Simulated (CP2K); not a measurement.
Set up this calculation in CP2K 2026.2, as the native input.

```
Task                                   : band structure
Functional                             : PBEsol
Potentials or basis                    : POTENTIAL_UZH Hg GTH-PBE-q12, S GTH-PBE-q6; TZVP-MOLOPT-PBE-GTH basis
Density cutoff                         : 6123 eV
k mesh                                 : 8 × 8 × 3
Occupations                            : fermi-dirac, width 0.1 eV
Spin                                   : no spin polarisation
SCF solver                             : diagonalisation with k points
Quickstep method                       : GPW
EPS_DEFAULT                            : 1.0E-9
EPS_SCF                                : 1.0E-6
MAX_SCF                                : 100
SCF_GUESS                              : ATOMIC
k points reduced by the point group    : yes
Mesh centred on Gamma                  : yes
CHOLESKY                               : OFF
EPS_EIGVAL                             : 1.0E-7
MIXING METHOD                          : BROYDEN_MIXING
MIXING ALPHA                           : 0.4
NBUFFER                                : 8
NGRIDS                                 : 5
Basis sets                             : Hg TZVP-MOLOPT-PBE-GTH-q12, S TZVP-MOLOPT-PBE-GTH-q6
Potentials                             : Hg GTH-PBE-q12 of POTENTIAL_UZH, S GTH-PBE-q6 of POTENTIAL_UZH
ADDED_MOS                              : [18]
Points a segment of the path (NPOINTS) : 6
Bands added on the path                : 2
MPI ranks                              : 4
REL_CUTOFF (Ry)                        : 60 Ry
MIXING BETA (1/bohr)                   : 1.5 1/bohr
CUTOFF of the grids                    : 450 Ry
```

HgS:

```
Hg S
1.0
     4.14500    0.00000    0.00000
    -2.07250    3.58968    0.00000
     0.00000    0.00000    9.49600
Hg S
3 3
Direct
  0.28020 0.28020 0.00000
  0.00000 0.71980 0.33333
  0.71980 0.00000 0.66667
  0.51110 0.51110 0.50000
  0.00000 0.48890 0.83333
  0.48890 0.00000 0.16667
```

Measurements of this composition are mostly on another form, of space group No. 152.

One way to write it, as run:

hgs_bands.inp

```
&GLOBAL
  PROJECT hgs_bands
  RUN_TYPE ENERGY_FORCE
  PRINT_LEVEL LOW
&END GLOBAL
&FORCE_EVAL
  METHOD QS
  STRESS_TENSOR ANALYTICAL
  &DFT
    BASIS_SET_FILE_NAME BASIS_MOLOPT_UZH
    POTENTIAL_FILE_NAME POTENTIAL_UZH
    &MGRID
      CUTOFF 450
      REL_CUTOFF 60
      NGRIDS 5
    &END MGRID
    &QS
      METHOD GPW
      EPS_DEFAULT 1.0E-9
    &END QS
    &KPOINTS
      SCHEME MONKHORST-PACK 8 8 3
      GAMMA_CENTERED T
      SYMMETRY T
      SYMMETRY_BACKEND SPGLIB
    &END KPOINTS
    &SCF
      SCF_GUESS ATOMIC
      EPS_SCF 1.0E-6
      MAX_SCF 100
      ADDED_MOS 18
      CHOLESKY OFF
      EPS_EIGVAL 1.0E-7
      &DIAGONALIZATION ON
        ALGORITHM STANDARD
      &END DIAGONALIZATION
      &MIXING ON
        METHOD BROYDEN_MIXING
        ALPHA 0.4
        BETA 1.5
        NBUFFER 8
      &END MIXING
      &SMEAR ON
        METHOD FERMI_DIRAC
        ELECTRONIC_TEMPERATURE 1160.45
      &END SMEAR
    &END SCF
    &XC
      &XC_FUNCTIONAL
        &GGA_X_PBE_SOL
        &END GGA_X_PBE_SOL
        &GGA_C_PBE_SOL
        &END GGA_C_PBE_SOL
      &END XC_FUNCTIONAL
    &END XC
    &PRINT
      &KPOINTS ON
      &END KPOINTS
      &MULLIKEN ON
      &END MULLIKEN
      &MO ON
        ENERGIES T
        OCCUPATION_NUMBERS T
        &EACH
          QS_SCF 0
        &END EACH
        ADD_LAST NUMERIC
      &END MO
      &LOWDIN ON
      &END LOWDIN
      &HIRSHFELD ON
        SHAPE_FUNCTION DENSITY
      &END HIRSHFELD
      &BAND_STRUCTURE
        FILE_NAME bands.bs
        ADDED_MOS 2
        &KPOINT_SET
          UNITS B_VECTOR
          NPOINTS 6
          SPECIAL_POINT GAMMA 0.00000000 0.00000000 0.00000000
          SPECIAL_POINT M 0.50000000 0.00000000 0.00000000
          SPECIAL_POINT K 0.33333333 0.33333333 0.00000000
          SPECIAL_POINT GAMMA 0.00000000 0.00000000 0.00000000
          SPECIAL_POINT A 0.00000000 0.00000000 0.50000000
          SPECIAL_POINT L 0.50000000 0.00000000 0.50000000
          SPECIAL_POINT H 0.33333333 0.33333333 0.50000000
          SPECIAL_POINT A 0.00000000 0.00000000 0.50000000
        &END KPOINT_SET
        &KPOINT_SET
          UNITS B_VECTOR
          NPOINTS 6
          SPECIAL_POINT L 0.50000000 0.00000000 0.50000000
          SPECIAL_POINT M 0.50000000 0.00000000 0.00000000
        &END KPOINT_SET
        &KPOINT_SET
          UNITS B_VECTOR
          NPOINTS 6
          SPECIAL_POINT K 0.33333333 0.33333333 0.00000000
          SPECIAL_POINT H 0.33333333 0.33333333 0.50000000
        &END KPOINT_SET
      &END BAND_STRUCTURE
    &END PRINT
  &END DFT
  &SUBSYS
    &CELL
      A 4.1450000000 0.0000000000 0.0000000000
      B -2.0725000000 3.5896752987 0.0000000000
      C 0.0000000000 0.0000000000 9.4960000000
      PERIODIC XYZ
    &END CELL
    &COORD
      SCALED
      Hg  0.2802000000 0.2802000000 0.0000000000
      Hg  0.0000000000 0.7198000000 0.3333333333
      Hg  0.7198000000 0.0000000000 0.6666666667
      S   0.5111000000 0.5111000000 0.5000000000
      S   0.0000000000 0.4889000000 0.8333333333
      S   0.4889000000 0.0000000000 0.1666666667
    &END COORD
    &KIND Hg
      BASIS_SET TZVP-MOLOPT-PBE-GTH-q12
      POTENTIAL GTH-PBE-q12
    &END KIND
    &KIND S
      BASIS_SET TZVP-MOLOPT-PBE-GTH-q6
      POTENTIAL GTH-PBE-q6
    &END KIND
    &PRINT
      &ATOMIC_COORDINATES ON
      &END ATOMIC_COORDINATES
      &CELL ON
      &END CELL
    &END PRINT
  &END SUBSYS
  &PRINT
    &FORCES ON
    &END FORCES
    &STRESS_TENSOR ON
    &END STRESS_TENSOR
  &END PRINT
&END FORCE_EVAL
```

Potentials or basis: POTENTIAL_UZH Hg GTH-PBE-q12, S GTH-PBE-q6; TZVP-MOLOPT-PBE-GTH basis.

Command:

```bash
$ OMP_NUM_THREADS=1 mpirun -n 4 cp2k.psmp -i hgs_bands.inp -o hgs_bands.out
```

Results of the run:

* Pressure: 2.2 GPa
* Largest force: 0.485 eV/Å
* Band gap on the k mesh: 1.30 eV, indirect (least direct gap 1.34 eV)
* Band gap along the path: 1.30 eV, indirect (least direct gap 1.34 eV)
* Mulliken charges: Hg +0.41; S -0.41 e
* Hirshfeld charges: Hg +0.24; S -0.24 e

Caveat: Mulliken charges move with the basis; the potentials were made for another functional, which shifts forces and pressure; spin-orbit coupling is left out, which moves the levels of the heavy elements; the basis of atomic orbitals isn't converged, which shifts pressures, moduli and gaps.

Wall time 25 s on 4 MPI ranks on Arm Neoverse V1, on a shared host.
